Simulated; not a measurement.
**Energy ranking of VCrO₄ structures**

Computed with an electronic-structure code, DFT PBE, scalar-relativistic, plane waves, PAW. Settings: cutoff 420 eV, Γ-centred meshes spaced at most about 0.3 Å⁻¹, and about 0.25 Å⁻¹ or finer for metals (2π included), Gaussian smearing. Spin is collinear in cells that carry moments; the others ran without spin or lost their moments.

Energies over the elements count from the elements' standard structures at the same level (O₂ as a molecule), with no fitted energy shifts.

All energies are static (0 K, no zero-point motion). Larger cells and other orderings weren't all tried, so the list isn't exhaustive. The k mesh leaves some 4 meV/atom of noise in the energy of each metallic cell. No dispersion correction is applied, so the spacing and binding between layers, chains or molecules are poorly described (P31m), and this can change margins and order among such cells. Kohn–Sham gaps at this level usually fall short of measured ones. In such compounds of Cr and V a zero gap at this level may well be an artefact, since no Hubbard U is applied. In Cmmm at 9.6 Å³/atom an odd number of electrons in the primitive cell allows no gap without spin; a larger cell or a magnetic state could open one. The magnetic state reached may not be the lowest.

Invented guesses and database cells were relaxed alike, and ends that match in structure, energy and magnetic state were merged. ΔE counts from the first row. Coordination counts O atoms around Cr and V (those within 1.25 times the shortest such distance or 1.15 times the sum of covalent radii; a plus sign parts nearer from farther groups). The ends were matched against large subsets of the Crystallography Open Database and the Materials Project, so a missing match doesn't prove that a structure is unreported.

| # | reached from | type and space group | atoms | Å³/atom | coordination | ΔE (meV/atom) | gap on mesh (eV) | moments | in databases |
| --- | --- | --- | --- | --- | --- | --- | --- | --- | --- |
| 1 | a cell as deposited in COD | Cmcm (No. 63) | 12 | 11.8 | V 4, Cr 6 | 0 | 1.20 | opposed, 2.2 μB | COD |
| 2 | a relaxed cell, shaken at random and relaxed again | Cmm2 (No. 35) | 6 | 10.0 | V 4+2, Cr 6 | 57 | 0.00 | parallel, 2.1 μB | no match |
| 3 | GaSbO4 type (Cmmm) | Cmmm (No. 65) | 6 | 9.8 | V 6, Cr 6 | 65 | 0.00 | parallel, 1.9 μB | no match |
| 4 | GaSbO4 type (Cmmm) | Cmmm (No. 65) | 6 | 9.6 | V 6, Cr 6 | 176 | 0.00 | none | no match |
| 5 | random cell | P-43m (No. 215) | 6 | 11.8 | V 4, Cr 4 | 266 | 0.00 | parallel, 1.8 μB | no match |
| 6 | random cell | P31m (No. 157) | 6 | 29.1 | V 4, Cr 4 | 592 | 0.69 | parallel, 2.0 μB | no match |

The lowest: Space group Cmcm (No. 63), orthorhombic, a = 5.606 Å, b = 8.360 Å, c = 6.023 Å. V has 2 O at 1.67 Å and 2 O at 1.81 Å; Cr has 6 O at 1.95–2.01 Å; O on its first site has 1 V at 1.67 Å and 1 Cr at 1.95 Å; O on its second site is surrounded by 1 V at 1.81 Å and 2 Cr at 2.01 Å. Its energy over the elements is −2.202 eV/atom. It is a structure that the Crystallography Open Database (COD) lists.

```cif
data_structure
_symmetry_space_group_name_H-M 'Cmcm'
_symmetry_Int_Tables_number 63
_cell_length_a 5.6057
_cell_length_b 8.3601
_cell_length_c 6.0235
_cell_angle_alpha 90.000
_cell_angle_beta 90.000
_cell_angle_gamma 90.000
_cell_volume 282.29
loop_
_atom_site_label
_atom_site_type_symbol
_atom_site_symmetry_multiplicity
_atom_site_Wyckoff_symbol
_atom_site_fract_x
_atom_site_fract_y
_atom_site_fract_z
_atom_site_occupancy
V1 V 4 c 0.00000 0.64644 0.25000 1
Cr1 Cr 4 a 0.00000 0.00000 0.50000 1
O1 O 8 f 0.00000 0.76818 0.03090 1
O2 O 8 g 0.73421 0.52336 0.25000 1
```

The second: Space group Cmm2 (No. 35), orthorhombic, a = 6.237 Å, b = 6.511 Å, c = 2.950 Å. Around V lie 2 O at 1.75 Å, 2 O at 1.88 Å and 2 O at 2.19 Å; Cr has 6 O at 1.93–1.96 Å; O on its first site has 1 V at 1.75 Å, 1 Cr at 1.96 Å and 1 V at 2.19 Å; O on its second site has 1 V at 1.88 Å and 2 Cr at 1.93–1.96 Å. Counting O atoms around Cr and V, the first has V 4, Cr 6 and the second has V 4+2, Cr 6. Cells relaxed within their symmetry can be saddle points. Some candidate types were left out of the draw beforehand, so a known form may be missing.
